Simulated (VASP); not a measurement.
AlGaN2: single point with PBE

Crystal: AlGaN2.

```
Al Ga N
1.0
     3.16827    3.16827   -4.46314
    -3.16827    3.16827    4.46314
     3.16827   -3.16827    4.46314
Al Ga N
4 4 8
Direct
  0.50000 0.50000 0.50000
  0.50000 0.00000 0.00000
  0.00000 0.00000 0.50000
  0.00000 0.50000 0.00000
  0.50000 0.50000 0.00000
  0.50000 0.00000 0.50000
  0.00000 0.00000 0.00000
  0.00000 0.50000 0.50000
  0.25000 0.36914 0.61914
  0.25000 0.86914 0.11914
  0.75000 0.86914 0.61914
  0.75000 0.36914 0.11914
  0.75000 0.38086 0.63086
  0.75000 0.88086 0.13086
  0.25000 0.88086 0.63086
  0.25000 0.38086 0.13086
```

The cell comes from a database or a generator and needn't be the stable form of this composition.

The cell isn't the ideal one: the perfect crystal in a cell of 16 atoms.

| Item | Value |
| --- | --- |
| Program | VASP 6.6.1 |
| Task | single point |
| Functional | PBE |
| Potentials or basis | VASP PAW PBE potentials, release 64 (Al, Ga_d, N) |
| Cutoff | 520 eV |
| k mesh | 3 × 3 × 3 |
| Occupations | gaussian, width 0.01 eV |
| Spin | no spin polarisation |

```yaml
Pressure: -0.1 GPa
Largest_force: 0.025 eV/Å
Band_gap_on_the_k_mesh: 2.65 eV
```

Forces on the atoms (eV/Å):
```
Al   0.000  0.000  0.000
Al   0.000  0.000  0.000
Al   0.000  0.000  0.000
Al   0.000  0.000  0.000
Ga   0.000  0.000  0.000
Ga   0.000  0.000  0.000
Ga   0.000  0.000  0.000
Ga   0.000  0.000  0.000
N    0.000  0.000 -0.025
N    0.000  0.000 -0.025
N    0.000  0.000 -0.025
N    0.000  0.000 -0.025
N    0.000  0.000  0.025
N    0.000  0.000  0.025
N    0.000  0.000  0.025
N    0.000  0.000  0.025
```

Levels at points of the mesh, in eV from the valence-band top:
```
           k point  band 49  band 50  band 51  band 52  band 53  band 54  band 55  band 56
(0.00, 0.00, 0.00)    -0.53    -0.22     0.00     0.00     2.65     3.32     3.32     3.57
```

It took 77 s on 1 thread of Intel(R) Xeon(R) 6975P-C (Granite Rapids), with other jobs on the host, peak memory 0.34 GiB.

Caveat: the k mesh is coarse (spacing up to 0.47 Å⁻¹), so the values aren't converged.
